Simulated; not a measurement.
**Al2O3: further runs on the relaxed cell**

One table from this session's results is given with a row withheld; the runs are named, their logs left out.

Computed with an electronic-structure code (DFT LDA, scalar-relativistic, plane waves, PAW, unless a step's input says otherwise).

1 further run of the same task is left out (set aside as unsound or not needed).

### The system as given

Symmetry: R3m, No. 160, trigonal system. The conventional cell has a = 2.988 Å, b = 2.988 Å, c = 17.154 Å, α = 90.00°, β = 90.00°, γ = 120.00°. Al (site symmetry 3m) is surrounded by 6 O at 1.95 to 1.97 Å. Al (site symmetry 3m) has 5 O at 1.73 to 1.94 Å as nearest neighbours. Around O (site symmetry 3m) lie 3 Al at 1.73 Å. O (site symmetry 3m) is surrounded by 4 Al at 1.91 to 1.97 Å. Around O (site symmetry 3m) lie 4 Al at 1.94 to 1.95 Å.

Structure file:

```cif
data_structure
_symmetry_space_group_name_H-M 'P 1'
_symmetry_Int_Tables_number 1
_cell_length_a 5.9726
_cell_length_b 5.9726
_cell_length_c 5.9726
_cell_angle_alpha 28.974
_cell_angle_beta 28.974
_cell_angle_gamma 28.974
_cell_volume 44.22
loop_
_atom_site_label
_atom_site_type_symbol
_atom_site_fract_x
_atom_site_fract_y
_atom_site_fract_z
_atom_site_occupancy
Al1 Al 0.80702 0.80702 0.80702 1
Al2 Al 0.30666 0.30666 0.30666 1
O1 O 0.97186 0.97186 0.97186 1
O2 O 0.41789 0.41789 0.41789 1
O3 O 0.19357 0.19357 0.19357 1
```

It goes back to an entry of the Materials Project, which need not be the stable form.

This cell was relaxed beforehand with the same method: volume 8.84 Å³/atom, gap on the mesh 4.36 eV.

Set-up of the first run:

Contents of input.yaml:

```yaml
crystal:
  lattice:
    - [1.4941055289, 0.8626222293, 5.7179742727]
    - [-1.4941055289, 0.8626222293, 5.7179742727]
    - [0.0, -1.7252444586, 5.7179742727]
  atoms:
    - { symbol: Al, position: [0.8070212899, 0.8070212899, 0.8070212899] }
    - { symbol: Al, position: [0.3066584394, 0.3066584394, 0.3066584394] }
    - { symbol: O, position: [0.97186158, 0.97186158, 0.97186158] }
    - { symbol: O, position: [0.4178912124, 0.4178912124, 0.4178912124] }
    - { symbol: O, position: [0.1935664583, 0.1935664583, 0.1935664583] }
basis:
  ecutwfc: 420
kpoints:
  mp_grid: { grid: [12, 12, 12] }
  band_path:
    path:
      - [[0.0, 0.0, 0.0], [-0.5, -0.5, -0.5], [-0.5, -0.18183946, -0.81816054]]
      - [[-0.18183946, 0.18183946, -0.5], [0.0, 0.0, -0.5], [0.0, 0.0, 0.0], [0.0, 0.34091973, -0.34091973]]
      - [[-0.34091973, 0.0, -0.65908027], [-0.5, 0.0, -0.5], [0.0, 0.0, 0.0]]
    npoints: 14
hamiltonian:
  xc: lda
scf:
  occupations: { method: gaussian, width: 0.02 }
  n_extra_bands: 12
output:
  forces: true
  stress: true
  eigenvalues: true
  populations: true
  dos: { projected: true, de: 0.02, nscf_kmesh: { grid: [18, 18, 18] } }
  bader: true
  write_density: true
  write_potential: true
  elf: true
  volumetric_format: npy
```

Command:

```sh
dft run input.yaml --threads 1 --pin off --max-ram 2560MiB --backend cpu --events-out ev --progress --plain --runs-dir out
```

Steps of the session up to this table: Static run: bands, density of states and charges; Band edges anywhere in the zone; Eigenvalues a small step from each edge; Volume × 0.97; The cell scaled to 1.03 of its volume; Volume × 0.94; The cell scaled to 1.06 of its volume.

One of the session's tables, all rows but one given; the rest of the session is left out.

It belongs to the step «Equation of state». 

```
volume (Å³/atom)  energy above the lowest point (meV/atom)  pressure (GPa)  gap on the mesh (eV)
           8.313                                      25.8           16.39                  4.90
           8.578                                         ?               ?                     ?
           8.844                                       0.0           -0.01                  4.36
           9.109                                       5.5           -6.53                  4.11
           9.374                                      21.1          -12.13                  3.86
```

Q: Estimate the row for volume (Å³/atom) = 8.578 from the others.

Worked estimate for «energy above the lowest point (meV/atom)». A straight line through the neighbours (8.313, 25.8) and (8.844, 0.0) gives 25.8 + (0.0 − 25.8) × (8.578 − 8.313) / (8.844 − 8.313) = 12.9; a parabola fitted to 3 rows on both sides gives 6.8.

**Answer.** energy above the lowest point (meV/atom): 6.1; pressure (GPa): 7.57; gap on the mesh (eV): 4.62. In «energy above the lowest point (meV/atom)» the line misses by +6.8 and the parabola by +0.7.

Time and hardware: 8 of the runs behind this (inputs of 5 atoms) took 13 s to 2.3 min of wall time each (median 82 s), on one thread of Intel Xeon Platinum 8259CL (Skylake/Cascade Lake). Of these: LDA fixed-volume relaxation (4 runs), 60 s to 1.9 min each; LDA cell relaxation, 1.8 min; LDA single point, 2.3 min. Each time covers all that its run computed. The hosts were shared with other jobs. The program was a development build.
